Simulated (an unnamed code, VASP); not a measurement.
# InAs in VASP and in the unnamed code

INCAR

```
  PREC = Accurate
  ENCUT = 520
  EDIFF = 1E-6
  ISMEAR = 0
  SIGMA = 0.020999999999999998
  LREAL = False
  LASPH = True
  NELM = 100
  ALGO = Normal
  ISIF = 2
  LWAVE = False
  LCHARG = False
  GGA = PE
  NBANDS = 26
```

File KPOINTS:

```
Automatic mesh
0
Gamma
  7 7 4
```

File POSCAR:

```
InAs
1.0
    4.3113997005      0.0000000000      0.0000000000
   -2.1556998503      3.7337816665      0.0000000000
    0.0000000000      0.0000000000      7.0887855800
In As
2 2
Direct
    0.3333333333      0.6666666667      0.0005881400
    0.6666666667      0.3333333333      0.5005881400
    0.3333333333      0.6666666667      0.3749118600
    0.6666666667      0.3333333333      0.8749118600
```

The input input.yaml:

```yaml
crystal:
  lattice:
    - [4.3113997005, 0.0, 0.0]
    - [-2.1556998503, 3.7337816665, 0.0]
    - [0.0, 0.0, 7.08878558]
  atoms:
    - { symbol: In, position: [0.3333333333, 0.6666666667, 0.00058814] }
    - { symbol: In, position: [0.6666666667, 0.3333333333, 0.50058814] }
    - { symbol: As, position: [0.3333333333, 0.6666666667, 0.37491186] }
    - { symbol: As, position: [0.6666666667, 0.3333333333, 0.87491186] }
hamiltonian:
  xc: pbe
  pseudopotentials: { kind: paw }
kpoints:
  mp_grid: { grid: [7, 7, 4] }
scf:
  occupations: { method: gaussian, width: 0.021 }
output:
  forces: true
  stress: true
  eigenvalues: true
  write_density: true
  write_potential: true
  elf: true
  volumetric_format: npy
```

Measurements of this composition are mostly on another form, of space group No. 216.

Alike in both runs: task single point; functional PBE; k mesh 7 × 7 × 4; occupations gaussian, width 0.021 eV; no spin polarisation.

```csv
,VASP,unnamed code
version,VASP 6.6.1,unnamed code
potentials or method,"VASP PAW PBE potentials, release 64 (In_d, As)",unnamed-code PAW
plane-wave cutoff (eV),520,420
valence electrons in the cell,36,56
```

```tsv
	VASP	unnamed code	unnamed code less VASP
gap on the k mesh at the Fermi level (eV)	none	none	-
pressure (GPa)	2.0	2.0	-0.06
rms of the force components (eV/Å)	0.006	0.006	0.0000
```

Atom by atom the forces differ by 0.000 eV/Å (rms over components). A gap of «none» marks a metal or a gap that the smearing closes. With one functional, cell and mesh, what is left measures potentials, basis and numerics. The two sets of potentials don't hold the same shells in valence.

Caveats: this crystal is a semiconductor, whose small gap the functional closes, so the metal is an error of the method.

Run times:

|  | VASP | unnamed code |
| --- | --- | --- |
| wall time | not given | 7 s |
| run on | 1 core | 2 threads |
| processor | Intel Xeon Platinum 8488C (Sapphire Rapids) | Arm Neoverse V1 |
| launch command | `mpirun -np 1 vasp_std > vasp.out` | `dft run input.yaml --threads 2 --pin off --max-ram 5632MiB --backend cpu --events-out ev --progress --plain --runs-dir out` |

Each time is that of a single run on a host shared with other jobs, which can slow it. A run may also have computed things that aren't shown. The unnamed code was a development build.
